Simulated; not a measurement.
# LiH₄BrO₂: ⁸¹Br NMR of the central transition

Cell: an entry of the Crystallography Open Database (COD), ions relaxed with PBE at fixed cell.

Space group P-1 (No. 2); a = 5.3001, b = 6.3970, c = 6.4060 Å, α = 63.69°, β = 82.04°, γ = 65.57°.

```csv
site,Wyckoff,site symmetry,x,y,z
Li,2i,1,0.3064,0.3853,0.4803
H3,2i,1,0.0312,0.8618,0.2779
H5,2i,1,0.7965,0.3466,0.2816
H7,2i,1,0.5849,0.6153,0.1314
H9,2i,1,0.9265,0.7656,0.1343
Br,2i,1,0.2493,0.1236,0.2285
O13,2i,1,0.9843,0.7213,0.2939
O15,2i,1,0.6168,0.4780,0.2900
```

One atom of each set is listed.

Level of theory: DFT, PBE, plane waves and PAW, scalar-relativistic, 420 eV cutoff, Γ-centred 5×4×4 k-points, Fermi–Dirac smearing 0.02 eV.

⁸¹Br has I = 3/2 and Q = 257.9 mb (Pyykkö 2018); at 28.2 T its Larmor frequency is ν₀ = 325.4 MHz. Only the quadrupole interaction is simulated: positions count from each site's isotropic chemical shift, and shift anisotropy, dipolar and J coupling are left out.

Problem. Simulate the second-order pattern (static powder, Gaussian broadening 10 kHz) of site Br (4 H at 2.30–2.47 Å; also 2 Li at 2.91–3.02 Å).

Solution. The calculation gives C_Q = 22.6 MHz and η = 0.89, so ν_Q = 11.3 MHz and the centre of gravity lies at -152 ppm (-49.5 kHz).

```
offset (kHz)  height
      -270.8       0
      -260.1       0
      -249.4       8
      -238.6      25
      -227.9      27
      -217.2      28
      -206.5      29
      -195.7      30
      -185.0      31
      -174.3      32
      -163.5      33
      -152.8      34
      -142.1      35
      -131.3      37
      -120.6      38
      -109.9      40
       -99.2      42
       -88.4      44
       -77.7      47
       -67.0      50
       -56.2      54
       -45.5      60
       -34.8      67
       -24.1      81
       -13.3      98
        -2.6      91
         8.1     100
        18.9      96
        29.6      64
        40.3      40
        51.1      32
        61.8      30
        72.5      28
        83.2      27
        94.0      25
       104.7      24
       115.4      22
       126.2       7
       136.9       0
       147.6       0
```

The entry's hydrogen positions were far off; the other atoms hardly move on relaxation.

Run time: the run behind this (16 atoms in its input) needed 56 s on one thread of Intel Xeon 6975P-C (Granite Rapids). Launch command: `dft run input.yaml --threads 1 --pin off --max-ram 2560MiB --backend cpu --events-out ev --progress --plain --runs-dir out`. The host was shared, so the time is rough. The program was a development build.
